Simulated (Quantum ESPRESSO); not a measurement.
NdN in Quantum ESPRESSO: the effect of Hubbard term

NdN:

```
Nd N
1.0
     0.00000    2.56600    2.56600
     2.56600    0.00000    2.56600
     2.56600    2.56600    0.00000
Nd N
1 1
Direct
  0.50000 0.50000 0.50000
  0.00000 0.00000 0.00000
```

Alike in all runs:

- Program: Quantum ESPRESSO 7.5
- Task: single point
- Functional: PBEsol
- Potentials or basis: SSSP 1.3 efficiency PBE
- Cutoff: 816 eV
- Density cutoff: 6531 eV
- k mesh: 9 × 9 × 9
- Occupations: fermi-dirac, width 0.05 eV
- Spin: collinear spin, ferromagnetic start
- Starting moments: [3.0, 0.0] μB
- Hubbard projectors: atomic
- Mixing beta: 0.3
- Most SCF iterations: 120
- SCF threshold: 4e-10 Ry

```tsv
Hubbard term	pressure (GPa)
none	-9.1
Nd f U = 1 eV	-6.0
Nd f U = 2 eV	-4.7
Nd f U = 3 eV	-9.9
Nd f U = 4 eV	-3.2
Nd f U = 5 eV	?
Nd f U = 6 eV	-2.0
Nd f U = 8 eV	-0.9
```

Question: What does the run with Hubbard term Nd f U = 5 eV give?

Answer: Pressure -2.6 GPa.

Worked out: The pressure follows no smooth curve through the other rows.

Caveats: the potentials were made for another functional, which shifts forces and pressure; the magnetic or orbital state may not be the lowest.

Wall-clock times with 2 atoms in the input: PBEsol single point, 1.7 min; PBEsol+U single point (7 runs), 79 s to 2.5 min each. They ran on one thread of Intel Xeon 6975P-C (Granite Rapids). Launch command of the longest: `OMP_NUM_THREADS=1 pw.x -in pw.in > pw.out`. This isn't a like-for-like benchmark. The hosts were shared with other jobs, which can slow a run.
